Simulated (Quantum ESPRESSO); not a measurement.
ReB2 under changes of volume

One of the cells (9.077 Å³/atom); the others are scaled copies at fixed shape and fractional positions:

```xyz
6
Lattice="2.9000 0.0000 0.0000 -1.4500 2.5115 0.0000 0.0000 0.0000 7.4780" Properties=species:S:1:pos:R:3 pbc="T T T"
Re    1.4500    0.8372    5.6085
Re    0.0000    1.6743    1.8695
B     1.4500    0.8372    3.3801
B     0.0000    1.6743    7.1191
B     1.4500    0.8372    0.3589
B     0.0000    1.6743    4.0979
```

```yaml
Program: Quantum ESPRESSO 7.5
Functional: LDA
Potentials_or_basis: GBRV 1.5 LDA
Cutoff: 612 eV
Density_cutoff: 4898 eV
k_mesh: 11 × 11 × 4
Occupations: fermi-dirac, width 0.05 eV
Spin: no spin polarisation
```

```tsv
volume (Å³/atom)	energy over the lowest point (meV/atom)	pressure (GPa)
8.533	14.47	14.8
8.714	2.53	6.1
8.896	0.00	-1.8
9.077	?	?
9.259	19.54	-15.3
9.440	40.00	-21.0
9.622	66.69	-26.2
```

What does the run at 9.077 Å³/atom give?

Energy over the lowest point 5.95 meV/atom; pressure -8.9 GPa.

Worked out: A Birch-Murnaghan fit of order 3 (a polynomial in V^(-2/3)) to the other rows has its minimum at 8.86 Å³/atom with B0 = V·E''(V) = 374 GPa and B' = 4.2 at fixed shape and positions, which overstates the stiffness. It gives 5.93 meV/atom at 9.077 Å³/atom, against the run's 5.95, and -dE/dV = -8.7 GPa, against -8.9.

Energies are extrapolated to zero smearing.

Time and hardware: 7 timed runs behind this (LDA single point; inputs of 6 atoms) took 33 to 35 s of wall time each (median 33 s), on 2 MPI ranks of Arm Neoverse V2. Launch command: `OMP_NUM_THREADS=1 mpirun -n 2 pw.x -nk 2 -in pw.in > pw.out`. The hosts were shared with other jobs.
